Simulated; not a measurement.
**An elastic constant from a strain scan in TaRu**

Method: DFT PBEsol, scalar-relativistic, plane waves, PAW. Cutoff 420 eV, Γ-centred 20×20×20 k-points, Gaussian smearing of 0.15 eV. Spin–orbit coupling is left out, which can shift energies with elements as heavy as these. No spin polarisation. Energies are free energies at this smearing, counted from the undisturbed cell; pressure is positive in compression.

Reference structure (relaxed at this level; with this scan's settings it stands at 0.1 GPa; it needn't be the usual structure):

```xyz
2
Lattice="3.1398 0.0000 0.0000 0.0000 3.1398 0.0000 0.0000 0.0000 3.1398" Properties=species:S:1:pos:R:3 pbc="T T T"
Ta    1.5699    1.5699    1.5699
Ru    0.0000    0.0000    0.0000
```

The cell is strained by ε times the Voigt pattern (0, 1, 0, 0, 0, 0) (xx, yy, zz, yz, xz, xy; engineering shear) with fractional coordinates fixed. The cell holds 2 atoms in V0 = 30.95 Å³. The stress column is τ = (1/V0) dE/dε, got from the stress tensor σ (compression positive) at each point as −det(1 + εP) σ : P(1 + εP)⁻¹, with P the pattern as a tensor.

| ε | ΔE (meV/atom) | τ (GPa) |
| --- | --- | --- |
| -0.1000 | 170.538 | -45.069 |
| -0.0750 | 82.142 | -28.697 |
| -0.0500 | 29.498 | -15.362 |
| -0.0250 | 5.350 | -5.254 |
| 0.0000 | 0.000 | -0.071 |
| 0.0250 | 3.392 | 3.027 |
| 0.0500 | 15.941 | 7.622 |
| 0.0750 | 40.974 | 13.193 |
| 0.0875 | 58.667 | 16.122 |
| 0.1000 | ? | ? |

Question: Which combination of elastic constants does this scan measure, and how large is it?

Answer: For small ε, τ = τ0 + Kε with K = pᵀCp, which for this pattern is C11 in the cubic axes. The parabola through τ at ε = -0.0250, 0 and 0.0250 has slope K = 166 GPa at zero. The energies per cell, E = NΔE, of the same two points give K = 2[E(ε₊)/ε₊ − E(ε₋)/ε₋]/[(ε₊ − ε₋)V0] = 145 GPa; a fourth-order term in the energy shifts the first figure twice as much as the second, so 2 × 144.8 − (165.6) = 124.0 GPa is a better limit for small strain, as far as the energies carry no numerical noise.

Question: Predict the withheld row at ε = 0.1000 from the harmonic law, and compare.

Answer: ΔE = V0(τ0 ε + Kε²/2)/N = 79.308 meV/atom and τ = 16.49 GPa. The calculation gives 79.936 meV/atom and 19.11 GPa: the energy lies 1 % above the harmonic value.

In a metal these slopes depend on the k mesh and the smearing.

Timing: 9 of the runs behind this (PBEsol single point; inputs of 2 atoms) needed 6.8 to 17 s of wall time each (median 12 s), on one thread of Intel Xeon Platinum 8488C (Sapphire Rapids). Launch command: `dft run input.yaml --threads 1 --pin off --max-ram 2560MiB --backend cpu --events-out ev --progress --plain --runs-dir out`. The hosts were shared with other jobs. The program was a development build.
